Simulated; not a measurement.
The system is BaLiF3.

```xyz
5
Lattice="3.9886 0.0000 0.0000 0.0000 3.9886 0.0000 0.0000 0.0000 3.9886" Properties=species:S:1:pos:R:3 pbc="T T T"
Ba    0.0000    0.0000    0.0000
F     1.9943    0.0000    1.9943
F     1.9943    1.9943    0.0000
F     0.0000    1.9943    1.9943
Li    1.9943    1.9943    1.9943
```

The cell comes from a database or a generator and needn't be the stable form of this composition.

Base run:

* Program: an electronic-structure code
* Functional: PBEsol
* Potentials or basis: built-in PAW
* Cutoff: 420 eV (not typed: the program's choice for these potentials)
* k mesh: 7 × 7 × 7
* Occupations: fermi-dirac, width 0.05 eV
* Spin: no spin polarisation

Its results: band gap on the k mesh 6.59 eV, direct; pressure -1.7 GPa.

Problem. The run is repeated on the same cell with these changes: functional from PBEsol to LDA. What comes out?

Solution. Band gap on the k mesh 6.57 eV, direct; pressure -6.0 GPa.

LDA binds more tightly than PBEsol, so the same cell stands under less pressure.

Caveats: spin-orbit coupling is left out, which moves the levels of the heavy elements; the PAW data sets come from PBE, with cores solved anew for the run's functional, which leaves a small shift of forces and pressure.

Wall times with 5 atoms in the input: PBEsol band structure, 2.1 s on 2 threads of Intel Xeon 6975P-C (Granite Rapids); LDA band structure, 11 s on 2 threads of Intel Xeon at 2.5 GHz (Skylake/Cascade Lake). Each time covers all that its run computed. The hosts were shared with other jobs. The program was a development build.
